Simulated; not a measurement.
**Does MoWSe4 in P-6m2 form from MoSe2 and WSe2?**

Plane-wave DFT with scalar-relativistic PAW potentials, cutoff 420 eV, Γ-centred meshes chosen by cell and gap, Gaussian smearing with energies taken to zero width. Every cell was relaxed (cell and atoms) in a run of its own, within the symmetry of its start. Functional: PBE.

The ternary relaxed to P-6m2, 6 atoms in the computed cell, a = 3.320 Å, c = 15.239 Å; sites (symmetry × multiplicity) Mo -6m2 × 1, W -6m2 × 1, Se 3m. × 2 + 3m. × 2.

Total energies hold large constants for each element; a whole number of eV per atom of each element is taken off below, which cancels in a balanced reaction.

| compound | lowest structure computed | structures tried | V (Å³/atom) | gap on mesh (eV) | E (eV per formula unit, common shift removed) |
| --- | --- | --- | --- | --- | --- |
| MoWSe4 | P-6m2 | 1 | 24.25 | 1.22 | -3.8976 |
| MoSe2 | P6_3/mmc | 5 | 23.60 | 1.40 | -2.2325 |
| WSe2 | P6_3/mmc | 4 | 23.95 | 1.46 | -1.6649 |

**Question.** Balance the reaction and work out its energy at 0 K.

**Answer.** The balance is MoSe2 + WSe2 → MoWSe4. ΔE = 0.000 eV per formula unit, 0.0 meV/atom, and the volume changes by 2.0 %. That is within the noise of separate runs, so the calculation can't tell. Against the elements it is bound by 0.62 eV/atom, many times the size of this reaction energy: most of the binding is already in the binaries, and stability is decided by the small rest. A lower form of a binary that wasn't tried would raise the value, and a lower form of the ternary would lower it.

Spin-orbit coupling is left out, which matters for the bands of heavy elements. An odd mesh misses points on the zone edge, so a gap read on it can be too wide. Each cell of MoSe2, MoWSe4, WSe2 holds layers, and where no dispersion correction was added their binding is poorly described.

Cost: 6 timed runs behind this took 3.3 s to 11 min of wall time each (median 9 s), on 1 to 4 threads of AMD EPYC 7R43 (Zen 3) or Arm Neoverse V2 (where recorded). Some hosts were shared with other jobs. The program was a development build.
